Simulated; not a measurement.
## (Sb,N) mixing in the structure of GaSb

Computed with DFT PBE, scalar-relativistic, plane waves, PAW. Run with 420 eV cutoff, 8×8×6 k-mesh, Gaussian smearing of 0.10 eV, no spin polarisation.

Reference structure (relaxed):

```
CELL_PARAMETERS angstrom
-3.10774 -6.21549 3.10774
-6.21549 -3.10774 -3.10774
3.10774 -6.21549 -3.10774
ATOMIC_POSITIONS crystal
Ga 0.16667 0.66667 0.50000
Ga 0.83333 0.33333 0.50000
Ga 0.50000 0.00000 0.50000
Ga 0.66667 0.66667 0.00000
Ga 0.33333 0.33333 0.00000
Ga 0.00000 0.00000 0.00000
Sb 0.29167 0.66667 0.12500
Sb 0.95833 0.33333 0.12500
Sb 0.62500 0.00000 0.12500
Sb 0.79167 0.66667 0.62500
Sb 0.45833 0.33333 0.62500
Sb 0.12500 0.00000 0.62500
```

N takes some of the 6 Sb sites (atoms counted from 1 in the order above); cell and atoms are relaxed within the symmetry of each ordered start. The mixing energy is per mixed site over the two end members in this structure and cell, which needn't be the stable phases, so a gain doesn't show that the mixture is stable. These are small ordered cells, not random alloys. Gaps are Kohn–Sham gaps over the whole zone.

Spin-orbit coupling is left out, which matters for the bands and energies of heavy elements.

```json
{"x(N)": "0.000", "sites with N": "none", "ΔH_mix (meV/site)": "0.0", "V (Å³/atom)": "30.01", "excess V (%)": "0.00", "space group": "F-43m (216)", "gap (eV)": "metal"}
{"x(N)": "0.167", "sites with N": "7", "ΔH_mix (meV/site)": "301.3", "V (Å³/atom)": "26.01", "excess V (%)": "-3.56", "space group": "Cm (8)", "gap (eV)": "metal"}
{"x(N)": "0.333", "sites with N": "7 12", "ΔH_mix (meV/site)": "443.5", "V (Å³/atom)": "22.20", "excess V (%)": "-7.24", "space group": "Cc (9)", "gap (eV)": "metal"}
{"x(N)": "1.000", "sites with N": "all", "ΔH_mix (meV/site)": "0.0", "V (Å³/atom)": "11.76", "excess V (%)": "0.00", "space group": "F-43m (216)", "gap (eV)": "1.54"}
```

Cost: 4 runs of about 49 core-minutes in all, on AMD EPYC 9R45 (Zen 5) (shared hosts).